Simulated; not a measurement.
The system is NiI2.

```xyz
3
Lattice="1.9460 1.1235 6.5447 -1.9460 1.1235 6.5447 0.0000 -2.2470 6.5447" Properties=species:S:1:pos:R:3 pbc="T T T"
I     0.0000    0.0000   14.7255
I     0.0000    0.0000    4.9085
Ni    0.0000    0.0000    0.0000
```

Alike in all runs: program unnamed; functional PBE; potentials or basis built-in PAW; cutoff 420 eV (not typed: the program's choice for these potentials); k mesh 8 × 8 × 8; occupations fermi-dirac, width 0.05 eV.

Starts and where they ended:

```tsv
start	free energy over the lowest (meV/atom)	net moment (μB)	site or absolute moments (μB)	gap
collinear spin, ferromagnetic start of up to 1 μB	0.0	1.96	I +0.22; Ni +1.28	none (metal or under the smearing width)
collinear spin, random start of up to 1.18 μB	0.0	1.96	I +0.22; Ni +1.28	none (metal or under the smearing width)
no spin polarisation	94.2	-	-	none (metal or under the smearing width)
```

Allowing spin polarisation gains 94 meV/atom. A still lower state may exist.

Caveats: semilocal functionals often make such compounds metallic where correlation or magnetic order opens a gap, which also shifts bond lengths.

Time and hardware: 3 timed runs behind this (PBE single point; inputs of 3 atoms) needed 5.6 to 22 s of wall time each, on 2 threads of Arm Neoverse V1. Launch command: `dft run input.yaml --threads 2 --pin off --max-ram 5632MiB --backend cpu --events-out ev --progress --plain --runs-dir out`. The hosts were shared with other jobs. The program was a development build.
